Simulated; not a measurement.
FeO (Wuestite):

```xyz
2
Lattice="1.5188 0.8769 2.5196 -1.5188 0.8769 2.5196 0.0000 -1.7538 2.5196" Properties=species:S:1:pos:R:3 pbc="T T T"
Fe    0.0000    0.0000    0.0000
O     0.0000    0.0000    3.7794
```

Program: an electronic-structure code. Alike in all runs: task projected density of states; potentials or basis built-in PAW; spin collinear, ferromagnetic start; cell as given; k mesh 11 × 11 × 11; cutoff (eV) 500; smearing fermi-dirac 0.05 eV.

**Question.** Order these runs on this cell by their band gap on the k mesh, lowest first.
A. level r2SCAN+U; U Fe d U = 5 eV; hubbard projectors ortho-atomic (the default); double counting fll (the default)
B. level r2SCAN+U; U Fe d U = 2 eV; hubbard projectors ortho-atomic (the default); double counting fll (the default)
C. level r2SCAN
D. level r2SCAN+U; U Fe d U = 1 eV; hubbard projectors ortho-atomic (the default); double counting fll (the default)
E. level r2SCAN+U; U Fe d U = 3 eV; hubbard projectors ortho-atomic (the default); double counting fll (the default)

**Answer.** C (metal), D (0.22 eV), B (0.69 eV), E (1.14 eV), A (1.69 eV).

Caveats: the magnetic or orbital state may not be the lowest; a cell with one magnetic atom can't hold antiferromagnetic order, which such compounds often take; the density of states is complete only up to the lowest level of the last band computed; odd divisions of the mesh miss points on the zone boundary, where band edges often lie, so the gap on the mesh can be too wide (some runs); semilocal functionals often make such compounds metallic where correlation or magnetic order opens a gap, which also shifts bond lengths (some runs).

A k mesh can miss the band edges.

Time and hardware: 5 timed runs behind this (inputs of 2 atoms) needed 1.8 to 8.3 min of wall time each (median 2.6 min), on 2 threads of Arm Neoverse V1. Launch command: `dft run input.yaml --threads 2 --pin off --max-ram 5632MiB --backend cpu --events-out ev --progress --plain --runs-dir out`. The hosts were shared, so the times are rough. The program was a development build.
